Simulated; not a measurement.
**SnP: how well frozen cores do**

The same cell of SnP is computed with LAPW, all electrons, frozen-core PAW and all-electron PAW on datasets made for the crystal, to set the results side by side.

Computed with an electronic-structure code (DFT PBEsol, scalar-relativistic, unless a step's input says otherwise).

**1. The starting structure**

It takes space group I4mm (No. 107, tetragonal). The conventional cell has a = 3.831 Å, b = 3.831 Å, c = 5.963 Å, α = 90.00°, β = 90.00°, γ = 90.00°. Sn (site symmetry 4mm) is surrounded by 5 P at 2.55 to 2.74 Å. P (site symmetry 4mm) is surrounded by 5 Sn at 2.55 to 2.74 Å.

Structure file:

```
Sn P
1.0
    -1.91550    1.91550    2.98150
     1.91550   -1.91550    2.98150
     1.91550    1.91550   -2.98150
Sn P
1 1
Direct
  0.00000 0.00000 0.00000
  0.42800 0.42800 0.00000
```

The structure is an experimental refinement, used without relaxation.

Atoms are numbered in the order of the input: Sn1, P2.

**2. LAPW, all electrons**

Contents of input.yaml:

```yaml
crystal:
  lattice:
    - [-1.9155, 1.9155, 2.9815]
    - [1.9155, -1.9155, 2.9815]
    - [1.9155, 1.9155, -2.9815]
  atoms:
    - { symbol: Sn, position: [0.0, 0.0, 0.0] }
    - { symbol: P, position: [0.428, 0.428, 0.0] }
kpoints:
  mp_grid: { grid: [13, 13, 13] }
  band_path:
    path:
      - [0.0, 0.0, 0.0]
      - [0.0, 0.0, 0.5]
      - [0.25, 0.25, 0.25]
      - [0.0, 0.5, 0.0]
      - [0.0, 0.0, 0.0]
      - [0.5, 0.5, -0.5]
      - [0.3531893066, 0.6468106934, -0.3531893066]
      - [-0.3531893066, 0.3531893066, 0.3531893066]
      - [0.0, 0.0, 0.0]
    npoints: 14
scf:
  occupations: { method: fermi_dirac, width: 0.05 }
hamiltonian:
  xc: pbesol
  pseudopotentials: { kind: all_electron, lapw: { basis_error: 0.0005 } }
output:
  forces: true
  stress: true
  eigenvalues: true
  fatbands: true
  populations: true
  dos: { projected: true, de: 0.2, e_range: [-14, 8] }
```

Command:

```sh
$ dft run input.yaml --threads 1 --pin off --max-ram 3072MiB --backend cpu --events-out ev --progress --plain --runs-dir out
```

Log:

```text
Sn: projections on atomic orbitals take those of the free atom 1s2 2s2 2p6 3s2 3p6 3d10 4s2 4p6 4d10 5s2 5p2, of charge +0.00 (hamiltonian.pseudopotentials.projection_atoms)
P: projections on atomic orbitals take those of the free atom 1s2 2s2 2p6 3s2 3p3, of charge +0.00 (hamiltonian.pseudopotentials.projection_atoms)
LAPW: plane waves up to 8.281 Å⁻¹, error target 5.0e-4 eV per atom; small_component_spin mean_spin; P in spheres of 1.119 Å, 13 of its electrons in bands, Dirac shells []; Sn in spheres of 1.433 Å, 22 of its electrons in bands, Dirac shells []
Engine: dft
Pseudopotentials: kind: all_electron
Pseudopotential: Sn, LAPW, valence charge 22, Koelling and Harmon's equation, gaussian nucleus
Pseudopotential: P, LAPW, valence charge 13, Koelling and Harmon's equation, gaussian nucleus
Functional definition: PBEsol
  exchange = pbesol_x
  correlation = pbesol_c
Crystal: 2 atoms, lattice volume = 43.758 Å³
Basis set: ecut = 261.2773208696813 eV, 435 PW (Γ), exchange–correlation at level 2
Bands: 22, of which v1, the nominal top of the filled ones, is band 18 counted from 1 (17 counted from 0)
Symmetry: 8 space group operations
Space group: I4mm (ITA 107), of the structure as read, at distance tolerance 3.5e-5 Å
k-points: 196 of 2197 (time reversal used)
Non-local potential: Sn, projectors of the file, none
Non-local potential: P, projectors of the file, none
Initial density: superposition of atomic densities (chi_scale 0.1, normalization cell, long waves kept (reshape's long-wave potential 0.00 eV rms))
Initial wavefunctions: plane waves of lowest kinetic energy (no species holds an atomic orbital)
Functional: x = pbesol(κ = 0.804, μ = 0.12345679012345678), c = pbesol(β = 0.046)
iter 1 solved again at ethr=1.64e-3 eV; its pass at ethr=1.00e-1 eV (dr2=5.72e-1 eV) is discarded
SCF iter   1: F=—  HF=-177308.674597 eV  |F-HF|=—  |Δ(HF+E_count)|=         —  Δρ=2.77e-2  dr2=5.74e-1  ethr=1.64e-3  ⟨swp⟩=2.0  Hψ=28478  notcnv=0
preconditioner: auto → Kerker (q_TF=auto, 2.629 Å⁻¹)  [metal: Δε(μ)=0.033 eV  Ē_g=17.943 eV  σ=0.050 eV  W_gap=0.16  n_scr=14 (ndim 8)  ℏωp=24.5 eV  f_vac=0.000  D(μ)=0.53/eV (n_scr^D=0)]
SCF iter   2: F=—  HF=-177308.527597 eV  |F-HF|=—  |Δ(HF+E_count)|=   1.47e-1  Δρ=1.63e-2  dr2=1.84e-1  ethr=1.64e-3  ⟨swp⟩=2.0  Hψ=12544  notcnv=0
SCF iter   3: F=—  HF=-177308.488263 eV  |F-HF|=—  |Δ(HF+E_count)|=   3.93e-2  Δρ=6.90e-3  dr2=3.40e-2  ethr=5.27e-4  ⟨swp⟩=2.0  Hψ=12544  notcnv=0
iter 4 solved again at ethr=3.88e-6 eV; its pass at ethr=9.72e-5 eV (dr2=1.36e-3 eV) is discarded
SCF iter   4: F=—  HF=-177308.484099 eV  |F-HF|=—  |Δ(HF+E_count)|=         —  Δρ=1.58e-3  dr2=1.35e-3  ethr=3.88e-6  ⟨swp⟩=2.0  Hψ=21291  notcnv=0
the basis was enlarged: its passes take 170.4 KiB over the memory plan, 1 of 1 planned eigensolver slots
SCF iter   5: F=—  HF=-177308.482491 eV  |F-HF|=—  |Δ(HF+E_count)|=   1.61e-3  Δρ=5.84e-4  dr2=1.47e-4  ethr=3.86e-6  ⟨swp⟩=2.0  Hψ=11689  notcnv=0
SCF iter   6: F=—  HF=-177308.482560 eV  |F-HF|=—  |Δ(HF+E_count)|=   6.84e-5  Δρ=2.22e-4  dr2=2.72e-5  ethr=4.21e-7  ⟨swp⟩=2.4  Hψ=11785  notcnv=0
SCF iter   7: F=—  HF=-177308.482572 eV  |F-HF|=—  |Δ(HF+E_count)|=   1.28e-5  Δρ=5.20e-5  dr2=2.13e-6  ethr=7.76e-8  ⟨swp⟩=3.0  Hψ=12362  notcnv=0
SCF iter   8: F=—  HF=-177308.482572 eV  |F-HF|=—  |Δ(HF+E_count)|=   1.24e-7  Δρ=2.04e-5  dr2=3.18e-7  ethr=6.08e-9  ⟨swp⟩=2.3  Hψ=11768  notcnv=0
SCF iter   9: F=-177308.482572 eV  HF=-177308.482572 eV  |F-HF|=3.96e-8  |Δ(HF+E_count)|=   7.69e-8  Δρ=7.61e-6  dr2=3.51e-8  ethr=9.09e-10  ⟨swp⟩=2.0  Hψ=11689  notcnv=0
SCF 1 converged in 9 iterations: F = -177308.482572 eV  dr2 = 3.51e-8
NSCF: frozen V_eff on 113 k-points
SCF converged after 9 iterations
Free energy (F): -177308.482572 eV
Harris-Foulkes:  -177308.482572 eV  (|F-HF|=3.96e-8)
Internal energy: -177308.478843 eV  (E = F + TS)
E sigma→0 (E₀):  -177308.480708 eV
Entropy (-TS):   -0.003729 eV (-1.865 meV/atom)
Fermi energy:    12.195650 eV
--- Per-component energies (eV) ---
  E_band       = -1655.340001
  E_kinetic    = 186015.478032
  E_xc         = -5038.002323
  E_electrostatic = -358285.954551  (all electrons and nuclei)
  E_smearing   = -0.003729  (= −TS)
  E_closure    = 0.000000  (closes the sum)
  E_atoms      = -177298.401755  (free atoms, spherical and without spin; not in F)
  Σ components = -177308.482572   (vs F -177308.482572, Δ=0.00e0)
  Basis errors (estimates in eV, not in F): energy 2.1e-4 per atom: plane waves 1.9e-4 (1.1e-4 summed), levels above the bands 9.6e-60, relativity 3.2e-9, radial functions 2.1e-5, core shells 2.1e-8; eigenvalues (radial functions only) 4.2e-7; not estimated: angular momenta, meshes, grids; target (lapw.basis_error) 5.0e-4; muffin-tin radii P 1.119 Å, Sn 1.433 Å
--- Forces (eV/Å), atoms counted from 1 ---
  atom   1  Sn    -0.00000000     0.00000000    -0.37163970
  atom   2  P      0.00000000     0.00000000     0.37163356
  max |Σ_I F_I| component: 6.14e-6 eV/Å
--- Stress (GPa, compression-positive) ---
       -1.186427       0.000000      -0.000000
        0.000000      -1.186427      -0.000000
       -0.000000      -0.000000       2.239297
  P = ⅓ Tr σ = -0.0445 GPa (-0.445 kbar)
--- Band table (eV; the first three rows and the last of 196) ---
  k-point 0: bands = ["-155.9091", "-117.0729", "-106.6614", "-106.6614", "-106.6417", "-72.9125", "-72.9125", "-72.9049", "-9.2821", "-9.2688", "-9.2600", "-9.2455", "-9.2455", "-1.0108", "10.3826", "10.7693", "10.7693", "11.1029", "16.3696", "16.8004", "16.8004", "17.4525"]
  k-point 1: bands = ["-155.9091", "-117.0729", "-106.6614", "-106.6614", "-106.6417", "-72.9125", "-72.9125", "-72.9049", "-9.2810", "-9.2652", "-9.2623", "-9.2467", "-9.2437", "-0.9025", "9.2232", "10.5598", "10.9043", "12.1150", "16.1009", "16.4389", "16.8597", "17.7664"]
  k-point 2: bands = ["-155.9091", "-117.0729", "-106.6614", "-106.6614", "-106.6417", "-72.9126", "-72.9125", "-72.9050", "-9.2801", "-9.2672", "-9.2555", "-9.2497", "-9.2386", "-0.5792", "8.1175", "10.0491", "10.4007", "13.4735", "15.1898", "15.7733", "16.5870", "18.3364"]
  k-point 195: bands = ["-155.9091", "-117.0729", "-106.6614", "-106.6614", "-106.6417", "-72.9126", "-72.9126", "-72.9051", "-9.3231", "-9.2797", "-9.2496", "-9.2103", "-9.2093", "1.5661", "4.9367", "8.0163", "9.0546", "9.7953", "15.1362", "19.6799", "20.0314", "20.1792"]
--- Löwdin populations: 2 sites ---
  site symbol       q [e]
     0     Sn     49.6953
     1      P     15.2369
  spilling = 0.001043 (of n_electrons = 65.000000)
```

Run time: 60 s. Hardware: 1 thread of Intel Xeon Platinum 8488C (Sapphire Rapids), shared host; peak memory 0.57 GiB.

In short: pressure -0.04 GPa; no gap; largest force 0.372 eV/Å.

At the corners of the path (eV, zero at the Fermi level):

```
point  band 15  band 16  band 17  band 18  band 19  band 20  band 21
    Γ    -1.81    -1.43    -1.43    -1.09     4.17     4.60     4.60
    X    -6.05    -5.58    -3.92    -2.95     1.75     6.68     8.73
    P    -6.57    -5.20    -5.20    -0.41     2.74     4.60     4.60
    N    -8.51    -1.93    -0.79     0.73     1.82     2.15     2.96
    Γ    -1.81    -1.43    -1.43    -1.09     4.17     4.60     4.60
    M    -7.25    -3.36    -3.20    -3.20     2.72     8.04     8.04
    S    -7.88    -5.30    -2.32    -0.44     4.51     4.65     6.30
   S0    -7.88    -5.30    -2.32    -0.44     4.51     4.65     6.30
    Γ    -1.81    -1.43    -1.43    -1.09     4.17     4.60     4.60
```

States per cell in windows of 1 eV (zero at the Fermi level; grid of 0.20 eV, so sharp peaks spill over the borders):

```
from  to  total  P 3p  Sn 5p  Sn 5s  P 3s
 -10  -9   0.12  0.00   0.01   0.01  0.09
  -9  -8   0.11  0.04   0.01   0.05  0.00
  -8  -7   0.90  0.31   0.06   0.45  0.07
  -7  -6   0.61  0.20   0.05   0.25  0.10
  -6  -5   0.40  0.16   0.08   0.10  0.06
  -5  -4   0.79  0.39   0.29   0.07  0.04
  -4  -3   1.08  0.60   0.37   0.06  0.04
  -3  -2   1.27  0.79   0.38   0.05  0.04
  -2  -1   1.15  0.75   0.27   0.07  0.03
  -1   0   0.61  0.27   0.19   0.11  0.02
   0   1   0.72  0.27   0.22   0.16  0.05
   1   2   0.53  0.16   0.20   0.08  0.05
   2   3   1.26  0.23   0.66   0.05  0.11
   3   4   1.38  0.33   0.60   0.07  0.07
   4   5   1.45  0.37   0.60   0.05  0.04
```

(Continued in part 2 of 2.)
